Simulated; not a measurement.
## Settings compared: GaMo3

Run with:

```bash
dft run input.yaml --threads 1 --pin off --max-ram 2560MiB --backend cpu --events-out ev --progress --plain --runs-dir out
```

The input file (plane waves):

```yaml
crystal:
  lattice:
    - [5.00213576, 0.0, 0.0]
    - [0.0, 5.00213576, 0.0]
    - [0.0, 0.0, 5.00213576]
  atoms:
    - { symbol: Ga, position: [0.0, 0.0, 0.0] }
    - { symbol: Ga, position: [0.5, 0.5, 0.5] }
    - { symbol: Mo, position: [0.25, 0.0, 0.5] }
    - { symbol: Mo, position: [0.5, 0.75, 0.0] }
    - { symbol: Mo, position: [0.75, 0.0, 0.5] }
    - { symbol: Mo, position: [0.5, 0.25, 0.0] }
    - { symbol: Mo, position: [0.0, 0.5, 0.75] }
    - { symbol: Mo, position: [0.0, 0.5, 0.25] }
  symmetry: { tolerance: 0.0003 }
kpoints:
  mp_grid: { grid: [4, 4, 4], shift: [0, 0, 0] }
magnetization:
  spin_polarized: false
scf:
  occupations: { method: gaussian, width: 0.0747 }
hamiltonian:
  pseudopotentials: { kind: paw }
  xc: r2scan
basis:
  ecutwfc: 500
output:
  forces: true
  stress: true
  eigenvalues: true
  write_density: true
  write_potential: true
  elf: true
  volumetric_format: npy
```

Origin of the cell: a database entry, scaled a little.

Output of this run (shortened):

```
Pseudopotentials: kind: paw
Pseudopotential: Ga, paw, valence charge 13, recommended cutoff 500 eV (meta_gga), Ga.paw
Pseudopotential: Mo, paw, valence charge 14, recommended cutoff 500 eV (meta_gga), Mo.paw
Functional definition: r2SCAN
  exchange = r2scan_x(k0 = k0, k1 = k1, a1 = a1)
  correlation = r2scan_c
Crystal: 8 atoms, lattice volume = 125.160 Å³
Basis set: ecut = 500 eV, 3191 PW (Γ), exchange–correlation on 160×160×160 points (64 copies of the dense FFT grid, shifted against one another)
Bands: 66, of which v1, the nominal top of the filled ones, is band 55 counted from 1 (54 counted from 0)
Symmetry: 48 space group operations
Space group: Pm-3n (ITA 223), of the structure as read, at distance tolerance 1.5e-3 Å
[… 7 lines left out …]
Initial density: superposition of atomic densities (neutral atoms: chi_scale 0, normalization atom), corrected by the library's trained network
Functional: x = r2scan, c = r2scan; τ floored in thin density (d = 2e-4 eV/Å³)
SCF iter   1: F=—  HF=-37387.424783 eV  Δρ=1.32e-2  dr2=1.83e-1  dr2_τ=1.07e-1
SCF iter   2: F=—  HF=-37387.411077 eV  Δρ=5.70e-3  dr2=2.22e-2  dr2_τ=2.36e-3  defer=43
SCF iter   3: F=—  HF=-37387.409563 eV  Δρ=2.77e-3  dr2=4.33e-3  dr2_τ=2.10e-4  defer=43
SCF iter   4: F=—  HF=-37387.410005 eV  Δρ=8.37e-4  dr2=3.86e-4  dr2_τ=2.34e-5  defer=43
SCF iter   5: F=—  HF=-37387.410392 eV  Δρ=1.74e-4  dr2=2.53e-5  dr2_τ=1.12e-6  defer=43
SCF iter   6: F=—  HF=-37387.410407 eV  Δρ=3.29e-5  dr2=1.10e-6  dr2_τ=4.84e-8  defer=43
SCF iter   7: F=-37387.410407 eV  HF=-37387.410407 eV  Δρ=7.28e-6  dr2=8.86e-8  dr2_τ=3.48e-9
SCF 1 converged in 7 iterations: F = -37387.410407 eV  dr2 = 8.86e-8
SCF converged after 7 iterations
Free energy (F): -37387.410407 eV
Harris-Foulkes:  -37387.410407 eV  (|F-HF|=5.84e-8)
Internal energy: -37387.402069 eV  (E = F + TS)
E sigma→0 (E₀):  -37387.406238 eV
Entropy (-TS):   -0.008338 eV (-1.042 meV/atom)
Fermi energy:    18.597659 eV
--- Per-component energies (eV) ---
  E_band       = -444.730696
  E_kinetic    = 2868.834414
  E_local      = -8046.522856  (includes V_loc(G=0)·N_el)
  E_nonlocal   = 1707.842553
  E_hartree    = 3143.764267
  E_xc         = -1195.583580
  E_vxc        = -1656.853267  (∫ρ·V_xc dr)
  E_paw        = -23309.579068  (= ΣΔE_a)
  E_vpaw       = -1714.025068  (= ΣTr[D̂ρ^β])
  E_aug_tail   = -0.000043  (compensation charges beyond the density's cutoff)
  E_vtau       = 108.463480  (kinetic-family band-sum trace: ∫τ·v_τ [+ j·A + Jᵃ·Aᵃ] dr)
  E_ewald      = -12553.524396
  E_core_change = -2.633362  (= ΣΔE_core)
  E_smearing   = -0.008338  (= −TS)
  Σ components = -37387.410407   (vs F -37387.410407, Δ=0.00e0)
--- Forces (eV/Å), atoms counted from 1 ---
  atom   1  Ga     0.000000    -0.000000     0.000000
[… 2 lines left out …]
  atom   4  Mo    -0.000000    -0.000000     0.000000
  atom   5  Mo    -0.000000    -0.000000     0.000000
  atom   6  Mo     0.000000     0.000000     0.000000
  atom   7  Mo    -0.000000     0.000000     0.000000
  atom   8  Mo     0.000000     0.000000     0.000000
  max |Σ_I F_I| component: 5.13e-18 eV/Å
--- Stress (GPa, compression-positive) ---
       -7.662577       0.000000       0.000000
       -0.000000      -7.662577       0.000000
        0.000000       0.000000      -7.662577
  P = ⅓ Tr σ = -7.6626 GPa (-76.626 kbar)
```

The same input was run again with these changes:

1. `basis.ecutwfc` 500 → "700 eV"; `scf.eigensolver.kind` default → davidson; `basis.precision` default → f64; `scf.n_extra_bands` default → 4
2. `kpoints.mp_grid.shift` [0, 0, 0] → [0.5, 0.5, 0.5]; `hamiltonian.xc` r2scan → revpbe; `crystal.symmetry` { tolerance: 0.0003 } → { detect: false }
3. `scf.initial_density.chi_scale` default → 0.0; `hamiltonian.dispersion` default → d3bjatm
4. `scf.mixing.preconditioner` default → ldos

| run | end | SCF iterations | P (GPa) | max force component (eV/Å) | moment (μB) | ΔE(σ→0) (meV/atom) |
| --- | --- | --- | --- | --- | --- | --- |
| base | converged | 7 | -7.66 | 0.000 | – | 0 |
| 1 | converged | 8 | -7.67 | 0.000 | – | -2.37 |
| 2 | converged | 6 | -3.38 | 0.000 | – | – |
| 3 | converged | 8 | -9.40 | 0.000 | – | – |
| 4 | converged | 7 | -7.66 | 0.000 | – | 0.00 |

Energies are compared only where functional, datasets, charge and starting cell are the same.

Caveats of the base run: no moments, though an odd count or open d shells may carry them; the k mesh is coarse if the cell is a metal.

Run 2: forces of this functional can be a tenth off on datasets made under PBE.

The base run ran for 32 s on 1 thread of Arm Neoverse N1, with other jobs on the host, peak memory 0.67 GiB, from the program's own first density.
